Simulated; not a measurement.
BiPt:

```xyz
4
Lattice="4.3150 0.0000 0.0000 -2.1575 3.7369 0.0000 0.0000 0.0000 5.4900" Properties=species:S:1:pos:R:3 pbc="T T T"
Bi    2.1575    1.2456    4.1175
Bi    0.0000    2.4913    1.3725
Pt    0.0000    0.0000    2.7450
Pt    0.0000    0.0000    0.0000
```

* Program: an electronic-structure code
* Task: relaxation of cell and atoms
* Functional: r2SCAN
* Potentials or basis: built-in PAW
* Cutoff: 500 eV (not typed: the program's choice for these potentials)
* k mesh: 7 × 7 × 5
* Occupations: fermi-dirac, width 0.05 eV
* Spin: no spin polarisation

At the start: volume 22.13 Å³/atom.

Question: How do energy, volume and symmetry change on relaxing?

Answer: It ends after 4 steps and the volume is 23.00 Å³/atom (+3.9 %); space group P6_3/mmc (No. 194, to 0.05 Å).

The path:
| step | energy change (eV) | largest force (eV/Å) | volume (Å³) |
| --- | --- | --- | --- |
| 1 | 0.0000 | 0.0000 | 88.52 |
| 2 | -0.0498 | 0.0000 | 92.59 |
| 3 | -0.0515 | 0.0000 | 91.98 |
| 4 | -0.0526 | 0.0000 | 91.98 |

Final structure:
```xyz
4
Lattice="4.3712 0.0000 0.0000 -2.1856 3.7856 0.0000 0.0000 0.0000 5.5587" Properties=species:S:1:pos:R:3 pbc="T T T"
Bi    2.1856    1.2619    4.1690
Bi    0.0000    2.5237    1.3897
Pt    0.0000    0.0000    2.7793
Pt    0.0000    0.0000    0.0000
```

Caveat: the plane-wave basis is chosen anew once the cell has moved, so the energies of steps on either side of that aren't comparable; the PAW data sets come from PBE, with cores solved anew for the run's functional, which leaves a small shift of forces and pressure.

Timing: a run of the r2SCAN cell relaxation behind this (4 atoms in its input) took 42 s (wall time) on one thread of Intel Xeon at 2.3 GHz, with a peak memory of 0.64 GiB. Command: `dft run input.yaml --threads 1 --pin off --max-ram 3584MiB --backend cpu --events-out ev --progress --plain --runs-dir out`. The host was shared, so the time is rough. The program was a development build.
